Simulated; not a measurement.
## CaGaSiH: the change of energy change and force along direction with displacement

Results calculated with an electronic-structure code, not measured. All atoms of one element of a crystal moved along a line, all else fixed, by plane-wave density functional theory with PAW datasets, free energies less that of the undisturbed cell, pressure positive in compression; scalar-relativistic.

The cell before atoms are moved (space group P3m1, No. 156):
```
CaGaSiH
1.0
      4.0911     0.0000     0.0000
     -2.0456     3.5430     0.0000
      0.0000     0.0000     4.7628
Ca Ga Si H
1 1 1 1
Direct
  0.33330 0.66670 0.00000
  0.00000 0.00000 0.55680
  0.66670 0.33330 0.43370
  0.00000 0.00000 0.92500
```

Settings of every row: functional PBE; dispersion none; spin none; wave cutoff 420 eV; k mesh 9x9x8; occupations gaussian; smearing width 0.03 eV; k shift 0x0x0; start as given; moved element Si; direction 0, 0, 1 Cartesian unit vector.

Limits: odd k mesh can miss points on the zone edge; reference crystal is not relaxed.

```
row  displacement (Å)  energy change (eV a cell)  force along direction (eV/Å summed over the moved atoms)  pressure (GPa)
  1              -0.2                     0.0862                                                    0.8989          -0.216
  2             -0.15                     0.0474                                                    0.6543          -0.164
  3              -0.1                          ?                                                         ?               ?
  4             -0.05                      0.005                                                    0.2027           0.005
  5                 0                          0                                                   -0.0001           0.117
  6              0.05                     0.0047                                                   -0.1852           0.243
  7               0.1                     0.0182                                                   -0.3517           0.383
  8              0.15                     0.0396                                                   -0.4989           0.535
  9               0.2                     0.0678                                                   -0.6268           0.698
```

Question: what energy change and force along direction should row 3 give?

Worked fit of energy change. Take t = displacement, in Å. The shown rows have t = -0.2, -0.15, -0.05, 0, 0.05, 0.1, 0.15, 0.2. Least squares give energy change = 0.00054 − 0.03582 × t + 1.9153 × t² eV a cell; a straight line predicts inner rows, each left out in turn, worse (root mean square 0.027 against 0.0021 eV a cell). The rows lie off it by 0.0019, -0.0016, -0.0021, -0.0005, 0.0012, 0.0021, 0.0013, -0.0022 (root mean square 0.0017 eV a cell), a smooth pattern that one more power would take up: the form is only approximate. The withheld row has t = -0.1, so the fit gives 0.00054 − 0.03582 × (-0.1) + 1.9153 × (-0.1)² = 0.0233 eV a cell.

The calculation gave 0.0205 eV a cell. The fit lies 0.0028 eV a cell (14 % of the value, 3.2 % of the column's range) above it; its largest miss of a shown row is 0.0022 eV a cell.

Worked fit of force along direction. Take t = displacement, in Å. The shown rows have t = -0.2, -0.15, -0.05, 0, 0.05, 0.1, 0.15, 0.2. Least squares give force along direction = −0.00026 − 3.8291 × t + 3.4157 × t² eV/Å summed over the moved atoms; a straight line predicts inner rows, each left out in turn, worse (root mean square 0.049 against 0.0032 eV/Å summed over the moved atoms). The rows lie off it by -0.0033, 0.0033, 0.0030, 0.0002, -0.0020, -0.0027, -0.0011, 0.0027 (root mean square 0.0025 eV/Å summed over the moved atoms), a smooth pattern that one more power would take up: the form is only approximate. The withheld row has t = -0.1, so the fit gives −0.00026 − 3.8291 × (-0.1) + 3.4157 × (-0.1)² = 0.4168 eV/Å summed over the moved atoms.

The calculation gave 0.4215 eV/Å summed over the moved atoms. The fit lies 0.0047 eV/Å summed over the moved atoms (1.1 % of the value, 0.31 % of the column's range) below it; its largest miss of a shown row is 0.0033 eV/Å summed over the moved atoms.

The other values of row 3: pressure -0.09 GPa.
